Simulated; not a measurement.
# MnGa: strain energy, fitted

MnGa, P4/mmm, a = 2.672 Å, c = 3.576 Å. The structure is a Materials Project entry; whether it is the stable form wasn't checked. The program: PBEsol, PAW, 420 eV, Γ-centred 16×16×12 mesh on 2 atoms, Gaussian smearing 0.10 eV; collinear spin, largest moment 2.4 μB. Series: uniaxial strain along a, with b, c and atoms relaxed; x is the strain in per cent. y is the free energy over the unstrained cell, V0 = 12.763 Å³/atom.

```tsv
x (%)	y (meV/atom)
-3.0	?
-2.0	3.93
-1.0	0.94
0.0	0.00
1.0	0.88
2.0	3.42
```

Problem. Fit y = c2 x² + c3 x³ to the other rows, turn c2 into a modulus, and predict the missing energy.

Solution. Least squares on the rows shown. y = 0.9182 x² − 0.03185 x³. In eV per unit strain² c2 is 9.182; this is Young's modulus along the axis (E = ½ Y V0 ε²): 2 × 9.182 × 160.2 / (12.763) = 231 GPa. At x = -3.0 the fit asked for gives 9.12 meV/atom. The run gave 9.27 meV/atom, so the fit is 0.15 meV/atom too low, 1.6 % of the span of the series, against an rms of 0.006 meV/atom on the fitted rows. The row lies outside the fitted range. With a term in x⁴ added, a fit to the same known rows predicts 9.26 meV/atom, so most of the miss is curvature that the known rows already hold.

Only parallel moments were tried here.

Wall time of the runs with 2 atoms in the input, where recorded: PBEsol single point, 25 s; PBEsol cell relaxation (5 runs), 89 s to 2 min each. They ran on one thread (processor not recorded). The times give a sense of scale, and aren't a controlled comparison. The program was a development build.
